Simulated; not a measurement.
# Pb under changes of volume

One of the cells (32.418 Å³/atom); the others are scaled copies at fixed shape and fractional positions:

```xyz
2
Lattice="3.0386 -1.7503 0.0000 3.0386 1.7503 0.0000 -2.1155 0.0000 6.0952" Properties=species:S:1:pos:R:3 pbc="T T T"
Pb    3.9848    0.0000    4.4269
Pb   -0.0230    0.0000    1.6683
```

This isn't the form of Pb at room conditions, which is fcc.

- Program: an electronic-structure code
- Functional: r2SCAN
- Potentials or basis: all-electron LAPW, scalar-relativistic
- Cutoff: 174 eV (chosen from the basis error)
- Basis error allowed: 0.001 eV/atom
- k mesh: 9 × 9 × 5
- Occupations: fermi-dirac, width 0.05 eV
- Spin: no spin polarisation

```tsv
volume (Å³/atom)	energy over the lowest point (meV/atom)	pressure (GPa)	largest force (eV/Å)
30.473	12.24	2.6	0.040
31.121	4.11	1.5	0.077
31.769	0.20	0.5	0.116
32.418	0.00	-0.4	0.153
33.066	3.12	-1.1	0.188
33.714	9.20	-1.8	0.220
34.363	?	?	?
```

**Question.** What does the run at 34.363 Å³/atom give?

**Answer.** Energy over the lowest point 17.92 meV/atom; pressure -2.4 GPa; largest force 0.249 eV/Å.

Worked out: A Birch-Murnaghan fit of order 3 (a polynomial in V^(-2/3)) to the other rows has its minimum at 32.13 Å³/atom with B0 = V·E''(V) = 43 GPa and B' = 4.8 at fixed shape and positions, which overstates the stiffness. It gives 17.91 meV/atom at 34.363 Å³/atom, against the run's 17.92, and -dE/dV = -2.4 GPa, against -2.4.

Energies are extrapolated to zero smearing.

Timing: 7 timed runs behind this (r2SCAN single point; inputs of 2 atoms) took 42 to 43 s of wall time each (median 42 s), on one thread of Arm Neoverse V2. Launch command: `dft run input.yaml --threads 1 --pin off --max-ram 3072MiB --backend cpu --events-out ev --progress --plain --runs-dir out`. The hosts were shared, so the times are rough. The program was a development build.
